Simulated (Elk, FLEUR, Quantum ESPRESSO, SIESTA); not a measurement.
# One calculation of MgO, 4 ways

```
CELL_PARAMETERS angstrom
0.00000 2.09700 2.09700
2.09700 0.00000 2.09700
2.09700 2.09700 0.00000
ATOMIC_POSITIONS crystal
Mg 0.00000 0.00000 0.00000
O 0.50000 0.50000 0.50000
```

The cell is a database's computed one, not the measured one.

Alike in all runs: task equation of state; functional LDA; k mesh 11 × 11 × 11; occupations fermi-dirac, width 0.05 eV; no spin polarisation; no spin-orbit coupling. LDA stands for any of its common fits.

| program and potentials | plane-wave cutoff (eV) | notes | equilibrium volume (Å³/atom) | bulk modulus (GPa) |
| --- | --- | --- | --- | --- |
| Quantum ESPRESSO, PseudoDojo 0.4.1 SR LDA standard | 1143 | - | 9.00 | 172.2 |
| Elk, all-electron APW+lo, large basis | - | - | 9.01 | 172.2 |
| FLEUR, all-electron, FLAPW | - | - | 9.00 | 171.9 |
| SIESTA, files PseudoDojo sr-lda-0.4.1-standard, DZP (energy shift 0.003 Ry; two zetas on semicore shells) | - | atomic basis | 9.21 | 164.6 |

The equilibrium volume spans 9.00 (FLEUR, all-electron, FLAPW) to 9.21 Å³/atom (SIESTA, files PseudoDojo sr-lda-0.4.1-standard, DZP (energy shift 0.003 Ry; two zetas on semicore shells)), with all-electron results at 9.00 to 9.01. The bulk modulus spans 164.6 (SIESTA, files PseudoDojo sr-lda-0.4.1-standard, DZP (energy shift 0.003 Ry; two zetas on semicore shells)) to 172.2 GPa (Quantum ESPRESSO, PseudoDojo 0.4.1 SR LDA standard), with all-electron results at 171.9 to 172.2. Rows in atomic bases carry the error of their basis and grid, which can be large.

The functional is the same throughout but for its coding, so the spread measures potentials, basis and numerics; runs on potential files found faulty are left out.

Wall times with 2 atoms in the input: LDA equation of state in Quantum ESPRESSO, 59 s on one thread of AMD EPYC 9R45 (Zen 5). The hosts were shared with other jobs. Quantum ESPRESSO was version 7.5.
